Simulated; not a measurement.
A run of the program is set up as follows.

The input input.yaml:

```yaml
crystal:
  lattice:
    - [-1.7425, 1.956, 6.344]
    - [1.7425, -1.956, 6.344]
    - [1.7425, 1.956, -6.344]
  atoms:
    - { symbol: Sr, position: [0.8524, 0.3524, 0.5] }
    - { symbol: Sr, position: [0.1476, 0.6476, 0.5] }
    - { symbol: Cu, position: [0.5, 0.0, 0.5] }
    - { symbol: O, position: [0.0, 0.0, 0.0] }
    - { symbol: O, position: [0.654, 0.154, 0.5] }
    - { symbol: O, position: [0.346, 0.846, 0.5] }
hamiltonian:
  xc: pbesol
  pseudopotentials: { kind: paw }
  hubbard: { sites: [{ species: Cu, l: d, u_eff: 6.0 }] }
kpoints:
  mp_grid: { grid: [10, 10, 10] }
scf:
  occupations: { method: fermi_dirac, width: 0.05 }
  n_extra_bands: 15
output:
  forces: true
  stress: true
  eigenvalues: true
  dos: { projected: true, de: 0.05, nscf_kmesh: { grid: [15, 15, 15] } }
```

Potentials or basis: built-in PAW.

Run with:

```console
$ dft run input.yaml --threads 2 --pin off --max-ram 5632MiB --backend cpu --events-out ev --progress --plain --runs-dir out
```

Task: Estimate the density of states at the Fermi level.

Result: 0.68 states/eV per cell.

Task: Estimate the largest force.

Result: 0.291 eV/Å.

Stress tensor (GPa, compression positive):
```
-1.26  0.00  0.00
 0.00 -0.10  0.00
 0.00  0.00 -1.84
```

Caveat: the pressure holds a Pulay correction of +0.5 GPa for the finite cutoff; an odd number of electrons without spin polarisation forces a metal; a magnetic or distorted state may lie lower; the run has no spin polarisation; U without spin polarisation on a metal has little footing; the PAW data sets come from PBE, with cores solved anew for the run's functional, which leaves a small shift of forces and pressure.

Time and hardware: the run behind this (6 atoms in its input) took 67 s (wall time) on 2 threads of Arm Neoverse V2, with a peak memory of 1.6 GiB. The host was shared, so the time is rough. The program was a development build.
